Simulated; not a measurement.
**Bi2Te2Se: band structure with PBE**

Bi2Te2Se:

```
CELL_PARAMETERS angstrom
2.16097 1.24764 10.58557
-2.16097 1.24764 10.58557
0.00000 -2.49527 10.58557
ATOMIC_POSITIONS crystal
Bi 0.39172 0.39172 0.39172
Bi 0.60828 0.60828 0.60828
Te 0.78040 0.78040 0.78040
Te 0.21960 0.21960 0.21960
Se 0.00000 0.00000 0.00000
```

The cell is a database's computed one.

```yaml
Program: an electronic-structure code
Task: band structure
Functional: PBE
Potentials_or_basis: built-in PAW
Cutoff: "420 eV (not typed: the program's choice for these potentials)"
k_mesh: 7 × 7 × 7
Occupations: fermi-dirac, width 0.05 eV
Spin: no spin polarisation
Path: "[[\"G\", \"L\", \"B1\"], [\"B\", \"Z\", \"G\", \"X\"], [\"Q\", \"F\", \"P1\", \"Z\"], [\"L\", \"P\"]]"
Points_for_each_segment_of_the_path: 14
```

* Pressure: 0.9 GPa
* Largest force: 0.139 eV/Å
* Band gap on the k mesh: 0.47 eV, direct
* Band gap along the path: 0.47 eV, direct

Forces in eV/Å, atoms in the order of the input:
```
Bi   0.000  0.000 -0.050
Bi   0.000  0.000  0.050
Te   0.000  0.000  0.139
Te   0.000  0.000 -0.139
Se   0.000  0.000  0.000
```

Levels at the corners of the path, in eV from the valence-band top:
| point | band 37 | band 38 | band 39 | band 40 | band 41 | band 42 |
| --- | --- | --- | --- | --- | --- | --- |
| Γ | -0.62 | -0.62 | 0.00 | 0.47 | 1.40 | 1.40 |
| L | -1.59 | -0.83 | -0.53 | 1.12 | 2.01 | 2.89 |
| B1 | -1.46 | -0.75 | -0.55 | 1.62 | 2.35 | 2.91 |
| B | -1.46 | -0.75 | -0.55 | 1.62 | 2.35 | 2.91 |
| Z | -0.72 | -0.72 | -0.52 | 0.85 | 1.55 | 1.55 |
| Γ | -0.62 | -0.62 | 0.00 | 0.47 | 1.40 | 1.40 |
| X | -1.43 | -0.82 | -0.54 | 1.63 | 2.58 | 2.65 |
| Q | -1.43 | -0.82 | -0.54 | 1.63 | 2.58 | 2.65 |
| F | -1.34 | -1.05 | -0.93 | 1.65 | 1.78 | 2.43 |
| P1 | -1.06 | -1.04 | -0.99 | 1.55 | 1.91 | 2.29 |
| Z | -0.72 | -0.72 | -0.52 | 0.85 | 1.55 | 1.55 |
| L | -1.59 | -0.83 | -0.53 | 1.12 | 2.01 | 2.89 |
| P | -1.06 | -1.04 | -0.99 | 1.55 | 1.91 | 2.29 |

It took 18 s on 2 threads of Arm Neoverse V2, with other jobs on the host, peak memory 0.79 GiB.

Caveat: spin-orbit coupling is left out, which as a rule narrows the gap of such compounds by several tenths of an eV.
